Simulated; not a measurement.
PdPt: the effect of functional

PdPt:

```
Pt Pd
1.0
     1.41053    0.81437    4.64981
    -1.41053    0.81437    4.64981
     0.00000   -1.62874    4.64981
Pt Pd
1 1
Direct
  0.50000 0.50000 0.50000
  0.00000 0.00000 0.00000
```

The cell comes from a database or a generator and needn't be the stable form of this composition.

The cell isn't the ideal one: volume scaled by 1.06.

Alike in all runs:

- Program: an electronic-structure code
- Task: single point
- Potentials or basis: built-in PAW
- k mesh: 11 × 11 × 11
- Occupations: fermi-dirac, width 0.05 eV
- Spin: no spin polarisation

```csv
functional,cutoff,pressure (GPa)
LDA,420 eV (not typed: the program's choice for these potentials),-21.3
PBEsol,420 eV (not typed: the program's choice for these potentials),-16.4
r2SCAN,500 eV (not typed: the program's choice for these potentials),?
```

Task: What does the run with functional r2SCAN give?

Result: Pressure -12.0 GPa.

Caveats: the PAW data sets come from PBE, with cores solved anew for the run's functional, which leaves a small shift of forces and pressure.

Wall times with 2 atoms in the input: LDA single point, 4.2 s; PBEsol single point, 5.3 s; r2SCAN single point, 15 s. They ran on one thread of Intel Xeon at 2.3 GHz. Each time covers all that its run computed. The hosts were shared, and the program was a development build.
